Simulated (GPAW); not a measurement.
# PrHg in GPAW: convergence with density grid spacing (A)

The system is PrHg.

```
CELL_PARAMETERS angstrom
3.79900 0.00000 0.00000
0.00000 3.79900 0.00000
0.00000 0.00000 3.79900
ATOMIC_POSITIONS crystal
Hg 0.00000 0.00000 0.00000
Pr 0.50000 0.50000 0.50000
```

- Program: GPAW 26.7.0
- Task: convergence study
- Functional: PBE
- Potentials or basis: GPAW PAW data sets (gpaw-data 1.2.1)
- Cutoff: 800 eV
- Basis: pw
- Grid spacing: 0.2 Å
- k mesh: 5 × 5 × 5
- Occupations: fermi-dirac, width 0.05 eV
- Spin: collinear spin, ferromagnetic start
- Starting moments: [0.0, 2.0] μB

These are the settings of the first run; the series varies density grid spacing (A), with any setting tied to it.

Hardware: 1 thread of Arm Neoverse V1, with other jobs on the host.

```csv
density grid spacing (A),"energy less the tightest run, at zero smearing (meV/atom)",SCF cycles,CPU time (s),peak memory (GiB)
0.24,refused,-,-,-
0.2,-0.38,21,41,0.19
0.17,-0.22,21,55,0.21
0.15,-0.13,21,68,0.23
0.13,-0.08,21,83,0.25
0.11,-0.04,21,120,0.3
0.09,0.00,21,220,0.45
```

Against the tightest run, the energy stays within 1 meV/atom from 0.2 on. The tightest run that finished is the yardstick and may itself not be fully converged.

Caveat, for the tightest run too: one-centre terms of the f shell are cut off; the magnetic or orbital state may not be the lowest. The state reached can hang on the start; a lower one may exist.
